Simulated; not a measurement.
**TiAs: course of a relaxation**

Level of theory: DFT PBE, scalar-relativistic, plane waves, PAW. Run with 420 eV cutoff, 12×12×8 k-mesh, Gaussian smearing of 0.10 eV, no spin polarisation.

What was changed in HfN: Hf → Ti, N → As on all its sites, cell and atoms relaxed.

Command:

```bash
dft run input.yaml --threads 1 --pin off --max-ram 2560MiB --backend cpu --events-out ev --progress --plain --runs-dir out
```

Input:

```yaml
crystal:
  lattice:
    - [3.5769028031, 0.0, 0.0]
    - [-1.7884514015, 3.0976886943, 0.0]
    - [0.0, 0.0, 6.383230641]
  atoms:
    - { symbol: Ti, position: [0.6666666667, 0.3333333333, 0.75] }
    - { symbol: Ti, position: [0.3333333333, 0.6666666667, 0.25] }
    - { symbol: As, position: [0.0, 0.0, 0.0] }
    - { symbol: As, position: [0.0, 0.0, 0.5] }
basis:
  ecutwfc: 420
kpoints:
  mp_grid: { grid: [12, 12, 8] }
hamiltonian:
  xc: pbe
scf:
  occupations: { method: gaussian, width: 0.1 }
output:
  forces: true
  stress: true
  eigenvalues: true
relax:
  adjacent_minimum: "off"
  f_tol: 0.01
  max_steps: 60
  cell: { stress_tol: 0.1 }
```

F is the free energy. Steps run on the plane waves of an earlier cell, but the last one, and at times one on the way, on a freshly chosen basis, so a repeated geometry can differ a little in energy.

Steps:

```json
{"step": "1", "F − F(1) (eV)": "0.0000", "largest force component (eV/Å)": "0.000", "V (Å³/atom)": "17.682", "P (GPa)": "0.13"}
{"step": "2", "F − F(1) (eV)": "-0.0019", "largest force component (eV/Å)": "0.000", "V (Å³/atom)": "17.743", "P (GPa)": "-0.15"}
{"step": "3", "F − F(1) (eV)": "-0.0022", "largest force component (eV/Å)": "0.000", "V (Å³/atom)": "17.715", "P (GPa)": "-0.01"}
{"step": "4", "F − F(1) (eV)": "-0.0022", "largest force component (eV/Å)": "0.000", "V (Å³/atom)": "17.715", "P (GPa)": "-0.01"}
```

Relaxed structure:

```
CELL_PARAMETERS angstrom
3.59488 0.00000 0.00000
-1.79744 3.11325 0.00000
0.00000 0.00000 6.33160
ATOMIC_POSITIONS crystal
Ti 0.66667 0.33333 0.75000
Ti 0.33333 0.66667 0.25000
As 0.00000 0.00000 0.00000
As 0.00000 0.00000 0.50000
```

The structure is hexagonal, space group P6_3/mmc (No. 194). The conventional cell has a = 3.595 Å, b = 3.595 Å, c = 6.332 Å, α = 90.00°, β = 90.00°, γ = 120.00°. Ti (site symmetry -6m2) is surrounded by 6 As at 2.61 Å. As (site symmetry -3m) has 6 Ti at 2.61 Å as nearest neighbours.

The run converged. Time: 23 s on 1 thread of Intel(R) Xeon(R) 6975P-C (Granite Rapids), on a shared host, peak memory 0.51 GiB.